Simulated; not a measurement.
Runs of the program on HgTe (Coloradoite). The structure is cubic, space group F-43m (No. 216). Conventional cell: a = 6.429 Å, b = 6.429 Å, c = 6.429 Å, α = 90.00°, β = 90.00°, γ = 90.00°. Hg (site symmetry -43m) is surrounded by 4 Te at 2.78 Å. Te (site symmetry -43m) is surrounded by 4 Hg at 2.78 Å.

```csv
task,level,spin,cell,k mesh,cutoff (eV),smearing,atoms under strain,points for each segment of the path,gap on the mesh (eV),pressure (GPa),relaxed volume (Å³/atom)
elastic constants,LDA,off,as given,5 × 5 × 5,420,fermi-dirac 0.05 eV,relaxed,-,none,0.3,-
single point,PBE,off,as given,7 × 7 × 7,420,gaussian 0.02 eV,-,-,none,4.6,-
single point,PBE,off,as given,7 × 7 × 7,420,gaussian 0.05 eV,-,-,none,4.6,-
single point,PBE,off,as given,7 × 7 × 7,420,gaussian 0.023 eV,-,-,none,4.6,-
relaxation of cell and atoms,revPBE+D4,off,relaxed,7 × 7 × 7,420,fermi-dirac 0.05 eV,-,-,none,0.0,(a)
relaxation of cell and atoms,RPBE,off,relaxed,7 × 7 × 7,420,fermi-dirac 0.05 eV,-,-,-,0.0,(b)
single point,PBE,off,as given,7 × 7 × 7,420,gaussian 0.013 eV,-,-,none,4.6,-
single point,PBE,off,as given,7 × 7 × 7,420,gaussian 0.015 eV,-,-,none,4.6,-
band structure,RPBE,off,as given,7 × 7 × 7,420,fermi-dirac 0.05 eV,-,14,none,6.3,-
band structure,r2SCAN,"SOC, no magnetisation",as given,5 × 5 × 5,500,fermi-dirac 0.05 eV,-,14,none,2.8,-
single point,PBE,off,as given,7 × 7 × 7,420,gaussian 0.016 eV,-,-,none,4.6,-
single point,PBE,off,as given,7 × 7 × 7,420,gaussian 0.024 eV,-,-,none,4.6,-
```

Alike in all rows: potentials or basis built-in PAW.

Fill in the values left out.

(a) 34.96; (b) 38.59.

Caveats: the PAW data sets come from PBE, with cores solved anew for the run's functional, which leaves a small shift of forces and pressure (some runs); the plane-wave basis is chosen anew once the cell has moved, so the energies of steps on either side of that aren't comparable (some runs); elastic constants of metals need much finer meshes, so these are rough (some runs); pairwise dispersion overbinds metals, which lowers pressure and volume (some runs); the volume moved by over 15 % (some runs); the volume moved by +16 % from the deposited cell, more than functionals usually miss (some runs); spin-orbit coupling is left out, which moves the levels of the heavy elements (some runs).

A k mesh can miss the band edges, and rows without SOC leave out spin-orbit coupling on Hg, Te.

A gap of «none» marks a metal or a gap under the smearing width.

Wall-clock times with 2 atoms in the input: PBE single point (7 runs), 3.1 to 4.2 s each; RPBE band structure, 16 s; revPBE+D4 cell relaxation, 26 s; RPBE cell relaxation, 32 s; LDA elastic-constant run, 51 s; r2SCAN band structure with spin-orbit coupling, 1.7 min. They ran on 2 threads of Intel Xeon at 2.5 GHz (Skylake/Cascade Lake). Launch command: `dft run input.yaml --threads 2 --pin off --max-ram 5632MiB --backend cpu --events-out ev --progress --plain --runs-dir out`. This isn't a like-for-like benchmark. The hosts were shared, so the times are rough. The program was a development build.
